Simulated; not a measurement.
**YSb2: convergence with smearing width**

Crystal: YSb2.

```xyz
3
Lattice="1.8013 -3.1850 0.0000 1.8013 3.1850 0.0000 0.0000 0.0000 7.5165" Properties=species:S:1:pos:R:3 pbc="T T T"
Sb    0.9006    1.5925    2.4521
Sb    0.9006   -1.5925    5.0643
Y     0.0000    0.0000    0.0000
```

The cell comes from a database or a generator and needn't be the stable form of this composition.

| Quantity | Value |
| --- | --- |
| Program | unnamed code |
| Task | convergence study |
| Functional | PBE |
| Potentials or basis | NC |
| Cutoff | 1088 eV (not typed: the program's choice for these potentials) |
| k mesh | 7 × 7 × 3 |
| Occupations | methfessel-paxton, width 0.3 eV |
| Spin | no spin polarisation |
| Hubbard terms | Y d U = 4.5 eV |

These are the settings of the first run; the series varies smearing width, with any setting tied to it.

Hardware: 2 threads of Arm Neoverse V1 (shared host).

| smearing width | energy less the tightest run, at zero smearing (meV/atom) | pressure (GPa) | largest force (eV/Å) | SCF cycles | CPU time (s) | peak memory (GiB) |
| --- | --- | --- | --- | --- | --- | --- |
| 0.3 eV | 1.65 | 3.66 | 0.297 | 10 | 32 | 0.62 |
| 0.2 eV | 0.79 | 3.61 | 0.331 | 9 | 34 | 0.63 |
| 0.15 eV | 0.35 | 3.60 | 0.359 | 9 | 33 | 0.62 |
| 0.1 eV | 0.16 | 3.59 | 0.387 | 10 | 38 | 0.62 |
| 0.05 eV | 0.01 | 3.56 | 0.395 | 9 | 37 | 0.62 |
| 0.025 eV | -0.01 | 3.53 | 0.395 | 9 | 34 | 0.62 |
| 0.01 eV | 0.00 | 3.54 | 0.394 | 9 | 34 | 0.62 |
| 0.005 eV | 0.00 | 3.54 | 0.394 | 9 | 35 | 0.62 |

Against the tightest run, the energy stays within 1 meV/atom from 0.2 eV on; the pressure stays within 0.1 GPa from 0.2 eV on; the largest force stays within 0.005 eV/Å from 0.05 eV on. Narrower smearing needs a denser k mesh, so at a fixed mesh the narrowest width isn't the most accurate. The tightest run that finished is the yardstick and may itself not be fully converged.

Caveat, for the tightest run too: U without spin polarisation on a metal has little footing; the U is typed as a test and isn't derived for this compound. The run has no spin-orbit coupling, so splittings on Sb are missing.
